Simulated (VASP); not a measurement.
Write the native input for VASP 6.6.1 that does the following.

```yaml
Task: band structure
Functional: TPSS
Potentials_or_basis: VASP PAW PBE potentials, release 64 (Au, In_d)
Cutoff: 520 eV
k_mesh: 7 × 7 × 7
Occupations: fermi-dirac, width 0.05 eV
Spin: no spin polarisation
Further_INCAR_settings: ALGO = Normal; EDIFF = 1e-06
```

The structure of In2Au lies in POSCAR:

```
In2Au
1.0
    0.0000000000      3.2510000000      3.2510000000
    3.2510000000      0.0000000000      3.2510000000
    3.2510000000      3.2510000000      0.0000000000
Au In
1 2
Direct
    0.0000000000      0.0000000000      0.0000000000
    0.7500000000      0.7500000000      0.7500000000
    0.2500000000      0.2500000000      0.2500000000
```

These files were run (other wordings do the same):

INCAR

```
PREC = Accurate
ENCUT = 520
EDIFF = 1E-6
ISMEAR = -1
SIGMA = 0.05
LREAL = F
LASPH = T
NELM = 80
ALGO = Normal
ISIF = 2
LWAVE = F
LCHARG = F
LMAXMIX = 4
METAGGA = TPSS
LMIXTAU = T
```

KPOINTS

```
regular mesh
0
Gamma
  7 7 7
```

KPOINTS_OPT

```
path GXWKGLUWLK,UX
15
line-mode
reciprocal
 0.0000000000  0.0000000000  0.0000000000  G
 0.5000000000  0.0000000000  0.5000000000  X

 0.5000000000  0.0000000000  0.5000000000  X
 0.5000000000  0.2500000000  0.7500000000  W

 0.5000000000  0.2500000000  0.7500000000  W
 0.3750000000  0.3750000000  0.7500000000  K

 0.3750000000  0.3750000000  0.7500000000  K
 0.0000000000  0.0000000000  0.0000000000  G

 0.0000000000  0.0000000000  0.0000000000  G
 0.5000000000  0.5000000000  0.5000000000  L

 0.5000000000  0.5000000000  0.5000000000  L
 0.6250000000  0.2500000000  0.6250000000  U

 0.6250000000  0.2500000000  0.6250000000  U
 0.5000000000  0.2500000000  0.7500000000  W

 0.5000000000  0.2500000000  0.7500000000  W
 0.5000000000  0.5000000000  0.5000000000  L

 0.5000000000  0.5000000000  0.5000000000  L
 0.3750000000  0.3750000000  0.7500000000  K

 0.6250000000  0.2500000000  0.6250000000  U
 0.5000000000  0.0000000000  0.5000000000  X
```

Potentials or basis: VASP PAW PBE potentials, release 64 (Au, In_d).

Launch:

```bash
$ cat potpaw_PBE.64/Au/POTCAR potpaw_PBE.64/In_d/POTCAR > POTCAR
$ mpirun -np 1 vasp_std > vasp.out
```

It gave:

```json
{
 "Pressure": "3.5 GPa",
 "Band gap along the path": "none (metal or under the smearing width)"
}
```

Caveat: the PAW data sets were made with another functional, which shifts forces and pressure a little; spin-orbit coupling is left out, which moves the levels of the heavy elements.

It took 7.7 min on 1 thread of AMD EPYC 9R45 96-Core Processor (Zen 5) (shared host), peak memory 0.2 GiB.
